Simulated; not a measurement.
EuFe2As2:

```
Eu As Fe
1.0
     0.00000    2.77730    6.02950
     2.74915    0.00000    6.02950
     2.74915    2.77730    0.00000
Eu As Fe
1 2 2
Direct
  0.00000 0.00000 0.00000
  0.63680 0.63680 0.36320
  0.36320 0.36320 0.63680
  0.25000 0.25000 0.25000
  0.75000 0.75000 0.75000
```

Base run:

- Program: an electronic-structure code
- Functional: LDA
- Potentials or basis: built-in PAW
- Cutoff: 420 eV
- Density cutoff: 1680 eV
- k mesh: 5 × 5 × 5
- Occupations: fermi-dirac, width 0.05 eV
- Spin: non-collinear spin, ferromagnetic start, spin-orbit coupling
- Starting moments: [[0.0, 0.0, 7.0], [0.0, 0.0, 0.0], [0.0, 0.0, 0.0], [0.0, 0.0, 3.0], [0.0, 0.0, 3.0]] μB

Its results: band gap on the k mesh none (metal or under the smearing width); pressure -14.5 GPa; net moment 7.89 μB per cell; largest force 1.400 eV/Å.

Q: The run is repeated on the same cell with these changes: functional from LDA to PBEsol; moments at the start from [0.0, 0.0, 7.0, 0.0, 0.0, 0.0, 0.0, 0.0, to [4.04, 4.04, 4.04, 0.0, 0.0, 0.0, 0.0, 0. What comes out?

A: Band gap on the k mesh none (metal or under the smearing width); pressure -10.8 GPa; net moment 8.39 μB per cell; largest force 0.930 eV/Å.

Caveats: without U or exact exchange the f levels are misplaced, which can close gaps and shift moments and volumes; only a ferromagnetic start was run, and an antiferromagnetic order may lie lower in energy; the PAW data sets come from PBE, with cores solved anew for the run's functional, which leaves a small shift of forces and pressure; forces of over 1 eV/Å show positions far from the minimum, so gaps and moduli don't describe the material at rest (some runs).

Not every run made on this cell is shown here.

Wall-clock times with 5 atoms in the input: LDA band structure with spin-orbit coupling, 1.9 min on 2 threads of AMD EPYC 9R45 (Zen 5); PBEsol band structure with spin-orbit coupling, 17 min on 2 threads of Intel Xeon Platinum 8175M (Skylake/Cascade Lake). Launch command: `dft run input.yaml --threads 2 --pin off --max-ram 5632MiB --backend cpu --events-out ev --progress --plain --runs-dir out`. Each time covers all that its run computed. The hosts were shared, and the program was a development build.
